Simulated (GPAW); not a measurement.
# HfC (Fm-3m) in GPAW: notebook

The runs below take HfC through relaxation of cell and atoms, with PBEsol+D3(BJ), PBEsol+D3(BJ)+ATM.

Program: GPAW 26.7.0. These are calculated values, not measurements. Logs are shortened: lines on timing, memory, paths and dates and some standing lists are left out, and cuts for length are marked. The log counts tension as positive stress, the text compression.

## Step 1: The structure

Symmetry: Fm-3m, No. 225, cubic system. Conventional cell: a = 4.650 Å, b = 4.650 Å, c = 4.650 Å, α = 90.00°, β = 90.00°, γ = 90.00°. Around Hf (site symmetry m-3m) lie 6 C at 2.33 Å. Around C (site symmetry m-3m) lie 6 Hf at 2.33 Å.

## Step 2: Relaxation of cell and atoms, PBEsol+D3(BJ)

Input file run.py:

```python
from ase import Atoms
from ase.calculators.mixing import SumCalculator
from ase.filters import FrechetCellFilter
from ase.io import write
from ase.optimize import BFGS
from dftd3.ase import DFTD3
from gpaw import GPAW, PW, setup_paths

setup_paths.insert(0, '.')

atoms = Atoms(['Hf', 'C'],
              cell=[[0.0, 2.325, 2.325],
                    [2.325, 0.0, 2.325],
                    [2.325, 2.325, 0.0]],
              scaled_positions=[[0.5, 0.5, 0.5],
                                [0.0, 0.0, 0.0]],
              pbc=True)

calc = GPAW(mode=PW(800),
            xc='PBEsol',
            kpts={'size': (10, 10, 10), 'gamma': True},
            occupations={'name': 'fermi-dirac', 'width': 0.05},
            nbands=18,
            convergence={'density': 1e-05, 'forces': 0.0001},
            maxiter=150,
            txt='gpaw.txt')
atoms.calc = SumCalculator([calc, DFTD3(method='pbesol', damping='d3bj')])
opt = BFGS(FrechetCellFilter(atoms), trajectory='relax.traj', logfile='-')
done = opt.run(fmax=0.02, steps=60)
calc.write('gs.gpw')
write('result.traj', atoms)
print('Converged:', done)
print('Cell:', atoms.cell.cellpar().round(4))
print('Volume:', round(atoms.get_volume(), 4))
print(atoms.get_scaled_positions().round(5))
```

Potentials or basis: PAW data sets generated in the run's folder for this functional, pw.

Started as:

```
$ gpaw-setup -f PBEsol C Hf
$ OMP_NUM_THREADS=1 python run.py
```

gpaw.txt:

```text
__  _  _
 | _ |_)|_||  |
 |__||  | ||/\| - 26.7.0

Input parameters:
  mode=PW(ecut=800.0),
  convergence={'density': 1e-05, 'forces': 0.0001},
  kpts=MonkhorstPack(size=(10, 10, 10), gamma=True),
  maxiter=150,
  nbands=18,
  occupations=Occupations(name='fermi-dirac', width=0.05),
  xc=XC(name='PBEsol')

Diagonalizing LCAO Hamiltonian
Converting LCAO to pw mode

               Hf

       C

Atoms  # Å, Bohr magnetons
|   | symbol |        x |        y |        z |    initial magnetic moments |
|---|--------|----------|----------|----------|-----------------------------|
| 0 |     Hf | 2.325000 | 2.325000 | 2.325000 | ( 0.0000,  0.0000,  0.0000) |
| 1 |      C | 0.000000 | 0.000000 | 0.000000 | ( 0.0000,  0.0000,  0.0000) |

Unit cell  # Å
| periodic |        x |        y |        z |  lengths |    angles |
|----------|----------|----------|----------|----------|-----------|
|      yes | 0.000000 | 2.325000 | 2.325000 | 3.288047 | 60.000000 |
|      yes | 2.325000 | 0.000000 | 2.325000 | 3.288047 | 60.000000 |
|      yes | 2.325000 | 2.325000 | 0.000000 | 3.288047 | 60.000000 |

Number of symmetries: 48
Symmetry operations  # r_c * U_cc + t_c -> r_c
|    | kind |            matrix            |
|----|------|------------------------------|
|  0 |  σ   |  1, 0, 0,  1, 0,-1,  1,-1, 0 |
|  1 |  C2  |  1, 0, 0,  1,-1, 0,  1, 0,-1 |
|  2 |  E   |  1, 0, 0,  0, 1, 0,  0, 0, 1 |
|  3 |  σ   |  1, 0, 0,  0, 0, 1,  0, 1, 0 |
|  4 |  C4  |  1, 0,-1,  1, 0, 0,  1,-1, 0 |
|  5 |  S6  |  1, 0,-1,  1,-1, 0,  1, 0, 0 |
|  6 |  σ   |  1, 0,-1,  0, 1,-1,  0, 0,-1 |
|  7 |  C3  |  1, 0,-1,  0, 0,-1,  0, 1,-1 |
|  8 |  S6  |  1,-1, 0,  1, 0, 0,  1, 0,-1 |
[... 173 lines left out ...]
SCF iterations
|iter     | |      energy | eigst |  dens |force |
|---------|-|-------------|-------|-------|------|
|iter:   1| |  -21.473770 | -0.35 |       |      |
|iter:   2| |  -20.921345 | -2.58 | -0.82 |      |
|iter:   3| |  -19.679130 | -1.55 | -0.89 |      |
|iter:   4| |  -19.689045 | -3.16 | -1.62 |      |
|iter:   5| |  -19.697109 | -3.19 | -1.84 |      |
|iter:   6| |  -19.697047 | -5.22 | -3.01 |      |
|iter:   7| |  -19.697049c| -6.62 | -3.64 |      |
|iter:   8| |  -19.697049c| -7.72c| -4.18 |      |
|iter:   9| |  -19.697049c| -9.31c| -5.38c|      |
|iter:  10| |  -19.697049c|-10.32c| -5.88c|-24.65c|

Converged in 10 steps
Energy contributions relative to reference atoms: (reference = -410785.337283)

Energy contributions:
  Kinetic:          17.387394
  Coulomb:         -18.362565
  Zero:             -0.398534
  External:          0.000000
  Xc:              -18.321957
  Entropy:          -0.002773
[... 66 lines left out ...]
|  0 |  σ   |  1, 0, 0,  1, 0,-1,  1,-1, 0 |
|  1 |  C2  |  1, 0, 0,  1,-1, 0,  1, 0,-1 |
|  2 |  E   |  1, 0, 0,  0, 1, 0,  0, 0, 1 |
|  3 |  σ   |  1, 0, 0,  0, 0, 1,  0, 1, 0 |
|  4 |  C4  |  1, 0,-1,  1, 0, 0,  1,-1, 0 |
|  5 |  S6  |  1, 0,-1,  1,-1, 0,  1, 0, 0 |
|  6 |  σ   |  1, 0,-1,  0, 1,-1,  0, 0,-1 |
|  7 |  C3  |  1, 0,-1,  0, 0,-1,  0, 1,-1 |
|  8 |  S6  |  1,-1, 0,  1, 0, 0,  1, 0,-1 |
[... 223 lines left out ...]
No gap
No difference between direct/indirect transitions

Stress tensor  # eV/Ang^3
|        x |        y |        z |
|----------|----------|----------|
| 0.007928 | 0.000000 | 0.000000 |
| 0.000000 | 0.007928 | 0.000000 |
| 0.000000 | 0.000000 | 0.007928 |

Forces  # eV/Ang
|       x |        y |        z |
|---------|----------|----------|
| 0.00000 | -0.00000 | -0.00000 |  # Hf   0
| 0.00000 |  0.00000 |  0.00000 |  # C    1
[... 5 lines left out ...]
       C

Atoms  # Å, Bohr magnetons
|   | symbol |         x |         y |         z |    initial magnetic moments |
|---|--------|-----------|-----------|-----------|-----------------------------|
| 0 |     Hf |  2.292575 |  2.292575 |  2.292575 | ( 0.0000,  0.0000,  0.0000) |
| 1 |      C | -0.000000 | -0.000000 | -0.000000 | ( 0.0000,  0.0000,  0.0000) |

Unit cell  # Å
| periodic |        x |         y |         z |  lengths |    angles |
|----------|----------|-----------|-----------|----------|-----------|
|      yes | 0.000000 |  2.292575 |  2.292575 | 3.242190 | 60.000000 |
|      yes | 2.292575 | -0.000000 |  2.292575 | 3.242190 | 60.000000 |
|      yes | 2.292575 |  2.292575 | -0.000000 | 3.242190 | 60.000000 |

Number of symmetries: 48
Symmetry operations  # r_c * U_cc + t_c -> r_c
|    | kind |            matrix            |
|----|------|------------------------------|
|  0 |  σ   |  1, 0, 0,  1, 0,-1,  1,-1, 0 |
|  1 |  C2  |  1, 0, 0,  1,-1, 0,  1, 0,-1 |
|  2 |  E   |  1, 0, 0,  0, 1, 0,  0, 0, 1 |
|  3 |  σ   |  1, 0, 0,  0, 0, 1,  0, 1, 0 |
|  4 |  C4  |  1, 0,-1,  1, 0, 0,  1,-1, 0 |
|  5 |  S6  |  1, 0,-1,  1,-1, 0,  1, 0, 0 |
|  6 |  σ   |  1, 0,-1,  0, 1,-1,  0, 0,-1 |
|  7 |  C3  |  1, 0,-1,  0, 0,-1,  0, 1,-1 |
|  8 |  S6  |  1,-1, 0,  1, 0, 0,  1, 0,-1 |
[... 223 lines left out ...]
No gap
No difference between direct/indirect transitions

Stress tensor  # eV/Ang^3
|         x |         y |         z |
|-----------|-----------|-----------|
| -0.033465 |  0.000000 |  0.000000 |
|  0.000000 | -0.033465 | -0.000000 |
|  0.000000 | -0.000000 | -0.033465 |

Forces  # eV/Ang
|       x |        y |        z |
|---------|----------|----------|
| 0.00000 |  0.00000 |  0.00000 |  # Hf   0
| 0.00000 | -0.00000 | -0.00000 |  # C    1
[... 5 lines left out ...]
       C

Atoms  # Å, Bohr magnetons
|   | symbol |         x |         y |         z |    initial magnetic moments |
|---|--------|-----------|-----------|-----------|-----------------------------|
| 0 |     Hf |  2.293390 |  2.293390 |  2.293390 | ( 0.0000,  0.0000,  0.0000) |
| 1 |      C | -0.000000 | -0.000000 | -0.000000 | ( 0.0000,  0.0000,  0.0000) |

Unit cell  # Å
| periodic |        x |        y |        z |  lengths |    angles |
|----------|----------|----------|----------|----------|-----------|
|      yes | 0.000000 | 2.293390 | 2.293390 | 3.243344 | 60.000000 |
|      yes | 2.293390 | 0.000000 | 2.293390 | 3.243344 | 60.000000 |
|      yes | 2.293390 | 2.293390 | 0.000000 | 3.243344 | 60.000000 |

Number of symmetries: 48
Symmetry operations  # r_c * U_cc + t_c -> r_c
|    | kind |            matrix            |
|----|------|------------------------------|
|  0 |  σ   |  1, 0, 0,  1, 0,-1,  1,-1, 0 |
|  1 |  C2  |  1, 0, 0,  1,-1, 0,  1, 0,-1 |
|  2 |  E   |  1, 0, 0,  0, 1, 0,  0, 0, 1 |
|  3 |  σ   |  1, 0, 0,  0, 0, 1,  0, 1, 0 |
|  4 |  C4  |  1, 0,-1,  1, 0, 0,  1,-1, 0 |
|  5 |  S6  |  1, 0,-1,  1,-1, 0,  1, 0, 0 |
|  6 |  σ   |  1, 0,-1,  0, 1,-1,  0, 0,-1 |
|  7 |  C3  |  1, 0,-1,  0, 0,-1,  0, 1,-1 |
|  8 |  S6  |  1,-1, 0,  1, 0, 0,  1, 0,-1 |
[... 221 lines left out ...]
No gap
No difference between direct/indirect transitions

Stress tensor  # eV/Ang^3
|         x |         y |         z |
|-----------|-----------|-----------|
| -0.031636 |  0.000000 |  0.000000 |
|  0.000000 | -0.031636 |  0.000000 |
|  0.000000 |  0.000000 | -0.031636 |

Forces  # eV/Ang
|       x |        y |        z |
|---------|----------|----------|
| 0.00000 |  0.00000 | -0.00000 |  # Hf   0
| 0.00000 | -0.00000 |  0.00000 |  # C    1

# Writing to gs.gpw (mode='')
```

stdout:

```text
Step          Energy          fmax
BFGS:    0      -20.425566        0.784523
BFGS:    1      -20.446230        0.471499
BFGS:    2      -20.457005        0.020739
BFGS:    3      -20.457050        0.000518
Converged: True
Cell: [ 3.2433  3.2433  3.2433 60.     60.     60.    ]
Volume: 24.1248
[[0.5 0.5 0.5]
 [0.  0.  0. ]]
```

Run time: 1.9 min. Hardware: 1 thread of Intel Xeon Platinum 8375C at 2.90GHz (Ice Lake), shared host; peak memory 0.24 GiB.

Results:

```yaml
Free_energy: -20.4584 eV
Relaxed_volume: 12.06 Å³/atom
Relaxed_cell: a = 3.243 Å, b = 3.243 Å, c = 3.243 Å, α = 60.00°, β = 60.00°, γ = 60.00°
Space_group_after_relaxing_to_0.05_Å: Fm-3m (No. 225)
Energy_gained_by_relaxing: 15.7 meV/atom
Ionic_steps: 4
Pressure_after_relaxing: 0.0 GPa
Band_gap_on_the_k_mesh: none (metal or under the smearing width)
Dispersion_energy_per_atom: -0.380 eV
```

Step by step:
```csv
step,energy change (eV),largest force (eV/Å),pressure (GPa),volume (Å³)
1,0.0000,0.0000,-10.00,25.14
2,-0.0207,0.0000,-6.11,24.72
3,-0.0314,0.0000,0.28,24.10
4,-0.0315,0.0000,-0.01,24.12
```

Final structure:
```yaml
crystal:
  lattice:
    - [0.00000, 2.29339, 2.29339]
    - [2.29339, 0.00000, 2.29339]
    - [2.29339, 2.29339, 0.00000]
  atoms:
    - { symbol: Hf, position: [0.50000, 0.50000, 0.50000] }
    - { symbol: C, position: [0.00000, 0.00000, 0.00000] }
```

Levels at points of the mesh, in eV from the Fermi level:
```
           k point  band 5  band 6  band 7  band 8  band 9  band 10  band 11  band 12
(0.00, 0.00, 0.00)  -12.50    1.05    1.05    1.05    1.32     1.32     1.32     3.45
(0.50, 0.50, 0.00)  -10.58   -2.59   -2.00   -0.06   -0.06     5.49     6.99     6.99
(0.50, 0.50, 0.50)   -8.49   -6.38   -3.16   -3.16    5.48     5.48     5.99     6.74
```

Caveat: the real-space grid changes only in steps as the cell moves; pairwise dispersion overbinds metals, which lowers pressure and volume. Spin-orbit coupling is left out, which matters for the levels of Hf.

## Step 3: Relaxation of cell and atoms, PBEsol+D3(BJ)+ATM

Changes to run.py since step 2:

```diff
@@ -26,3 +26,3 @@
             txt='gpaw.txt')
-atoms.calc = SumCalculator([calc, DFTD3(method='pbesol', damping='d3bj')])
+atoms.calc = SumCalculator([calc, DFTD3(damping='d3bj', params_tweaks=dict(method='pbesol', atm=True))])
 opt = BFGS(FrechetCellFilter(atoms), trajectory='relax.traj', logfile='-')
```

Potentials or basis: PAW data sets generated in the run's folder for this functional, pw.

Started as:

```
$ gpaw-setup -f PBEsol C Hf
$ OMP_NUM_THREADS=1 python run.py
```

Wall time 86 s (1 thread of Intel Xeon Platinum 8375C at 2.90GHz (Ice Lake), shared host); peak memory 0.23 GiB.

The run converged. Its results:

| Quantity | Value |
| --- | --- |
| Free energy | -20.3951 eV |
| Relaxed volume | 12.09 Å³/atom |
| Relaxed cell | a = 3.246 Å, b = 3.246 Å, c = 3.246 Å, α = 60.00°, β = 60.00°, γ = 60.00° |
| Space group after relaxing (to 0.05 Å) | Fm-3m (No. 225) |
| Energy gained by relaxing | 13.4 meV/atom |
| Ionic steps | 3 |
| Pressure after relaxing | 0.2 GPa |
| Band gap on the k mesh | none (metal or under the smearing width) |
| Dispersion energy per atom | -0.347 eV |

Step by step:
```tsv
step	energy change (eV)	largest force (eV/Å)	pressure (GPa)	volume (Å³)
1	0.0000	0.0000	-9.26	25.14
2	-0.0176	0.0000	-5.63	24.75
3	-0.0267	0.0000	0.23	24.18
```

Final structure:
```yaml
crystal:
  lattice:
    - [0.00000, 2.29511, 2.29511]
    - [2.29511, 0.00000, 2.29511]
    - [2.29511, 2.29511, 0.00000]
  atoms:
    - { symbol: Hf, position: [0.50000, 0.50000, 0.50000] }
    - { symbol: C, position: [0.00000, 0.00000, 0.00000] }
```

Levels at points of the mesh, in eV from the Fermi level:
| k point | band 5 | band 6 | band 7 | band 8 | band 9 | band 10 | band 11 | band 12 |
| --- | --- | --- | --- | --- | --- | --- | --- | --- |
| (0.00, 0.00, 0.00) | -12.49 | 1.05 | 1.05 | 1.05 | 1.32 | 1.32 | 1.32 | 3.45 |
| (0.50, 0.50, 0.00) | -10.57 | -2.59 | -1.99 | -0.06 | -0.06 | 5.48 | 6.97 | 6.97 |
| (0.50, 0.50, 0.50) | -8.49 | -6.36 | -3.15 | -3.15 | 5.47 | 5.47 | 5.97 | 6.72 |

Caveat: the real-space grid changes only in steps as the cell moves; pairwise dispersion overbinds metals, which lowers pressure and volume.
